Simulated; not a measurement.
The system is YSi.

```xyz
4
Lattice="2.1433 -5.2838 0.0000 2.1433 5.2838 0.0000 0.0000 0.0000 3.8337" Properties=species:S:1:pos:R:3 pbc="T T T"
Y     2.1433   -3.7977    0.9584
Y     2.1433    3.7977    2.8752
Si    2.1433   -0.7981    0.9584
Si    2.1433    0.7981    2.8752
```

The cell is a database's computed one.

Base run:

```yaml
Program: an electronic-structure code
Functional: PBE
Potentials_or_basis: built-in PAW
Cutoff: 500 eV
Density_cutoff: 2000 eV
k_mesh: 7 × 7 × 7
Occupations: fermi-dirac, width 0.05 eV
Spin: no spin polarisation
```

Its results: band gap on the k mesh none (metal or under the smearing width); pressure 0.0 GPa; largest force 0.047 eV/Å.

Q: The run is repeated on the same cell with these changes: functional from PBE to PBEsol; cutoff from 500 eV to 420 eV (not typed: the program's choice for these potentials); spin from no spin polarisation to spin-orbit coupling, no magnetisation; potential files from those of the base run to others of the same set. What comes out?

A: Band gap on the k mesh none (metal or under the smearing width); pressure -2.7 GPa; largest force 0.069 eV/Å.

Several settings changed at once, so the effect can't be laid on one alone.

Caveats: the PAW data sets come from PBE, with cores solved anew for the run's functional, which leaves a small shift of forces and pressure (some runs).

Wall times with 4 atoms in the input: PBE single point, 4.1 s; PBEsol band structure with spin-orbit coupling, 46 s. They ran on 2 threads of Arm Neoverse V2. Launch command: `dft run input.yaml --threads 2 --pin off --max-ram 5120MiB --backend cpu --events-out ev --progress --plain --runs-dir out`. This isn't a like-for-like benchmark. The hosts were shared, so the times are rough. The program was a development build.
